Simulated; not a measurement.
A run of the program:

input.yaml

```yaml
crystal:
  lattice:
    - [4.26, 0.0, 0.0]
    - [0.0, 4.26, 0.0]
    - [0.0, 0.0, 4.26]
  atoms:
    - { symbol: Cu, position: [0.75, 0.25, 0.75] }
    - { symbol: Cu, position: [0.75, 0.75, 0.25] }
    - { symbol: Cu, position: [0.25, 0.75, 0.75] }
    - { symbol: Cu, position: [0.25, 0.25, 0.25] }
    - { symbol: O, position: [0.5, 0.5, 0.5] }
    - { symbol: O, position: [0.0, 0.0, 0.0] }
hamiltonian:
  xc: rpbe
  pseudopotentials: { kind: paw }
  dispersion: d3bj
kpoints:
  mp_grid: { grid: [6, 6, 6] }
scf:
  occupations: { method: fermi_dirac, width: 0.05 }
output:
  forces: true
  stress: true
relax:
  f_tol: 0.01
  max_steps: 40
  cell: { stress_tol: 0.05 }
```

Potentials or basis: built-in PAW.

Run with:

```console
$ dft run input.yaml --threads 2 --pin off --max-ram 5632MiB --backend cpu --events-out ev --progress --plain --runs-dir out
```

Hardware: 2 threads of Intel(R) Xeon(R) Processor @ 2.50GHz (Skylake/Cascade Lake) (shared host).

Task: How long does it take, and how much memory?

Result: It took 34 s on 2 threads of Intel(R) Xeon(R) Processor @ 2.50GHz (Skylake/Cascade Lake), with other jobs on the host, peak memory 0.42 GiB. Counts: scf iterations 57, plane waves 1357, k points 20, bands 53, ion steps 8.
